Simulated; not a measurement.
**Ba3CaTa2O9 — Ba-137 NMR of the central transition**

Cell: a computed structure from the Materials Project (it need not be an observed phase).

Space group P-3m1 (No. 164); a = 5.9733, c = 7.3680 Å, γ = 120.00°.

```csv
site,Wyckoff,site symmetry,x,y,z
Ba1,2d,3m.,0.6667,0.3333,0.3323
Ba3,1a,-3m.,0.0000,0.0000,0.0000
Ca,1b,-3m.,0.0000,0.0000,0.5000
Ta,2d,3m.,0.6667,0.3333,0.8317
O7,6i,.m.,0.1772,0.8228,0.3132
O9,3e,.2/m.,0.5000,0.5000,0.0000
```

One atom of each set is listed.

Level of theory: DFT, r2SCAN, plane waves and PAW, scalar-relativistic, 500 eV cutoff, Γ-centred 5×5×4 k-points, Fermi–Dirac smearing 0.02 eV.

Ba-137 has I = 3/2 and Q = 236.0 mb (Pyykkö 2018); at 28.2 T its Larmor frequency is ν₀ = 134.3 MHz (from the bare nuclear moment; shielding lowers the observed one by a per cent or two). Only the quadrupole interaction is simulated: positions count from each site's isotropic chemical shift, and J coupling is left out, as are shift anisotropy and dipolar coupling, which fast spinning averages.

Q: Give C_Q, η, the quadrupolar product P_Q = |C_Q|(1 + η²/3)^½, the second-order isotropic shift and the breadth of the pattern (fast magic-angle spinning) for each Ba site.

A: 

```
site          first shell  C_Q (MHz)     η  P_Q (MHz)  δ_QIS (ppm)  breadth (kHz)
 Ba1  12 O at 2.99–3.07 Å       3.60  0.00       3.60        -17.9           5.16
 Ba3  12 O at 2.95–2.99 Å      0.835  0.00      0.835       -0.966          0.278
```

δ_QIS = −(ν_Q²/30ν₀²)[I(I+1) − 3/4](1 + η²/3) × 10⁶ ppm with ν_Q = 3|C_Q|/[2I(2I−1)]; it falls as 1/B₀² in ppm, and the breadth as 1/B₀ in kHz.

An axis of threefold or higher order runs through Ba1 and Ba3, so V_zz lies along it and η is zero.

At this cell the principal stresses reach 5 GPa in size with r2SCAN, which can matter for small gradients. The largest force is 0.5 eV/Å, so the atoms aren't at the calculated equilibrium and relaxing them would move these values. Without spin–orbit coupling (the program notes it for Ba) the gradients can shift by some per cent, and by up to a factor of two, as the program warns.

The run behind this (15 atoms in its input) took 65 s of wall time on one thread of Arm Neoverse V1. Launch command: `dft run input.yaml --threads 1 --pin off --max-ram 2560MiB --backend cpu --events-out ev --progress --plain --runs-dir out`. The host was shared, and the program was a development build.
